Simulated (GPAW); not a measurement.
Crystal: MgS.

```
S Mg
1.0
     4.03462    0.00000    0.00000
    -2.01731    3.49409    0.00000
     0.00000    0.00000    6.43229
S Mg
2 2
Cartesian
  2.0173 1.1647 5.6556
  0.0000 2.3294 2.4394
  0.0000 2.3294 6.4050
  2.0173 1.1647 3.1888
```

The cell comes from a database or a generator and needn't be the stable form of this composition.

- Program: GPAW 26.7.0
- Task: relaxation of cell and atoms
- Functional: PBEsol
- Dispersion: D3(BJ)
- Potentials or basis: PAW data sets generated in the run's folder for this functional
- Cutoff: 800 eV
- Basis: pw
- k mesh: 5 × 5 × 3
- Occupations: fermi-dirac, width 0.05 eV
- Spin: no spin polarisation

At the start: pressure -1.9 GPa; volume 22.67 Å³/atom.

Problem. How do energy, volume and symmetry change on relaxing?

Solution. Over 5 steps the energy falls by 4.5 meV/atom and the volume is 21.96 Å³/atom (-3.1 %); space group P6_3mc (No. 186, to 0.05 Å).

The path:
```
step  energy change (eV)  largest force (eV/Å)  pressure (GPa)  volume (Å³)
   1              0.0000                0.0445           -1.91        90.68
   2             -0.0031                0.0365           -1.75        90.42
   3             -0.0176                0.0482            0.00        87.74
   4             -0.0178                0.0365           -0.06        87.82
   5             -0.0180                0.0133           -0.08        87.84
```

Final structure:
```yaml
crystal:
  lattice:
    - [3.99385, 0.00000, 0.00000]
    - [-1.99693, 3.45878, 0.00000]
    - [0.00000, 0.00000, 6.35887]
  atoms:
    - { symbol: S, position: [0.66667, 0.33333, 0.87863] }
    - { symbol: S, position: [0.33333, 0.66667, 0.37863] }
    - { symbol: Mg, position: [0.33333, 0.66667, 0.99636] }
    - { symbol: Mg, position: [0.66667, 0.33333, 0.49636] }
```

Caveat: the real-space grid changes only in steps as the cell moves.

Run time: the PBEsol+D3(BJ) cell relaxation behind this (4 atoms in its input) took 1.7 min (wall time) on one thread of Arm Neoverse V2. The host was shared with other jobs, which can slow a run.
